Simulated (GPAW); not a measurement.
Here is a GPAW 26.7.0 calculation.

File run.py:

```python
import numpy as np
from ase.dft.bandgap import bandgap
from ase.io import read, write
from ase.units import GPa
from gpaw import GPAW, PW
from gpaw.spinorbit import soc_eigenstates

atoms = read('TiSe2.cif')

calc = GPAW(mode=PW(600),
            xc='MGGA_X_TASK+LDA_C_PW',
            kpts={'size': (6, 6, 3), 'gamma': True},
            occupations={'name': 'fermi-dirac', 'width': 0.05},
            nbands=24,
            convergence={'density': 1e-05, 'energy': 1e-05},
            maxiter=150,
            txt='gpaw.txt')
atoms.calc = calc
energy = atoms.get_potential_energy()
forces = atoms.get_forces()
stress = atoms.get_stress()
calc.write('gs.gpw')
write('result.traj', atoms)
print(f'Energy: {energy:.6f} eV')
print('Forces (eV/A):')
print(forces.round(4))
print('Stress (GPa):', (stress / GPa).round(3))
print('Fermi level:', round(calc.get_fermi_level(), 4), 'eV')
print(f'Gap: {bandgap(calc)[0]:.4f} eV, direct: {bandgap(calc, direct=True)[0]:.4f} eV')

path = atoms.cell.bandpath('GMKGALHA,LM,KH', npoints=60, eps=1e-4)
bs_calc = calc.fixed_density(kpts=path, symmetry='off', nbands=38,
                             convergence={'bands': 'CBM+6.0', 'eigenstates': 1e-6}, txt='bands.txt')
bs = bs_calc.band_structure()
bs.write('bs.json')
print(f'Gap on the path: {bandgap(bs_calc)[0]:.4f} eV')

soc = soc_eigenstates(bs_calc, theta=90, phi=45, ignore_xc_potential=True)
np.savetxt('soc_bands.dat', soc.eigenvalues(), fmt='%.4f')
mesh = soc_eigenstates('gs.gpw', theta=90, phi=45, ignore_xc_potential=True)
np.savetxt('soc_mesh.dat', mesh.eigenvalues(), fmt='%.4f')
print('Fermi level with spin-orbit coupling:', round(mesh.fermi_level, 4), 'eV')
```

File TiSe2.cif:

```cif
data_TiSe2
_cell_length_a 3.53600000
_cell_length_b 3.53600000
_cell_length_c 6.00400000
_cell_angle_alpha 90.00000000
_cell_angle_beta 90.00000000
_cell_angle_gamma 120.00000000
_space_group_name_H-M_alt 'P-3m1'
_space_group_name_Hall '-P 3 2"'
_space_group_IT_number 164
loop_
_space_group_symop_operation_xyz
'x,y,z'
'-x,-y,-z'
'-y,x-y,z'
'y,-x+y,-z'
'-x+y,-x,z'
'x-y,x,-z'
'y,x,-z'
'-y,-x,z'
'x-y,-y,-z'
'-x+y,y,z'
'-x,-x+y,-z'
'x,x-y,z'
loop_
_atom_site_label
_atom_site_type_symbol
_atom_site_symmetry_multiplicity
_atom_site_Wyckoff_symbol
_atom_site_fract_x
_atom_site_fract_y
_atom_site_fract_z
_atom_site_occupancy
Se1 Se 2 d 0.6666666667 0.3333333333 0.7448000000 1
Ti1 Ti 1 a 0.0000000000 0.0000000000 0.0000000000 1
```

Potentials or basis: GPAW PAW data sets (gpaw-data 1.2.1), pw.

Run with:

```bash
$ OMP_NUM_THREADS=1 python run.py
```

(1) Predict the pressure.

(2) What does it give for the largest force?

(3) Predict the band gap along the path.

## Answers

(1) 8.5 GPa.

(2) 0.171 eV/Å.

(3) none (metal or under the smearing width).

Caveat: spin-orbit coupling was added after a scalar SCF, so levels and gaps hold it while energy, forces, pressure and moments don't; this program's spin-orbit splittings come out too wide for heavy elements; the PAW data sets were made with another functional, which shifts forces and pressure a little.

Cost: the TASK band structure behind this (3 atoms in its input) took 2.2 min (wall time) on one thread of Arm Neoverse V2. The host was shared with other jobs.
